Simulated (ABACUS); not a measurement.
# CsBr under changes of volume

One of the cells (49.070 Å³/atom); the others are scaled copies at fixed shape and fractional positions:

```
Cs Br
1.0
     0.00000    3.66104    3.66104
     3.66104    0.00000    3.66104
     3.66104    3.66104    0.00000
Cs Br
1 1
Cartesian
  0.0000 0.0000 0.0000
  3.6610 3.6610 3.6610
```

The cell comes from a database or a generator and needn't be the stable form of this composition.

```yaml
Program: ABACUS 3.10.1
Functional: PBE
Potentials_or_basis: PseudoDojo NC SR 0.4.1 PBE standard
Cutoff: 1361 eV
Density_cutoff: 5442 eV
Basis: TZDP LCAO (the cutoffs set its grid)
k_mesh: 6 × 6 × 6
Occupations: fermi-dirac, width 0.05 eV
Spin: no spin polarisation
```

```csv
volume (Å³/atom),energy over the lowest point (meV/atom),pressure (GPa),gap on the mesh (eV)
46.125,15.29,1.2,4.61
47.107,8.88,0.9,4.56
48.088,4.34,0.6,4.51
49.070,1.47,0.3,4.46
50.051,?,?,?
51.032,0.00,-0.1,4.37
52.014,1.09,-0.3,4.32
```

Q: What does the run at 50.051 Å³/atom give?

A: Energy over the lowest point 0.08 meV/atom; pressure 0.1 GPa; gap on the mesh 4.41 eV.

Worked out: A Birch-Murnaghan fit of order 3 (a polynomial in V^(-2/3)) to the other rows has its minimum at 50.60 Å³/atom with B0 = V·E''(V) = 10.3 GPa and B' = 5.1. It gives 0.08 meV/atom at 50.051 Å³/atom, against the run's 0.08, and -dE/dV = 0.1 GPa, against 0.1. A straight line through the other rows of the gap, of slope -2.4 eV per unit of ln V (its deformation potential), gives 4.41 eV, against the run's 4.41.

Energies are extrapolated to zero smearing.

Caveats: the atomic orbitals were generated for these runs and aren't a published set; the orbitals of K, Rb and Cs are too short, which can make volumes 7 to 10 % small; spin-orbit coupling is left out, which moves the levels of the heavy elements; the basis of atomic orbitals isn't converged, which shifts pressures, moduli and gaps.

Time and hardware: 7 timed runs behind this (PBE equation of state; inputs of 2 atoms) took 10 to 12 s of wall time each (median 11 s), on 4 MPI ranks of Intel Xeon at 2.6 GHz (Ice Lake). Launch command: `OMP_NUM_THREADS=1 mpirun -np 4 abacus > log`. The hosts were shared with other jobs, which can slow a run.
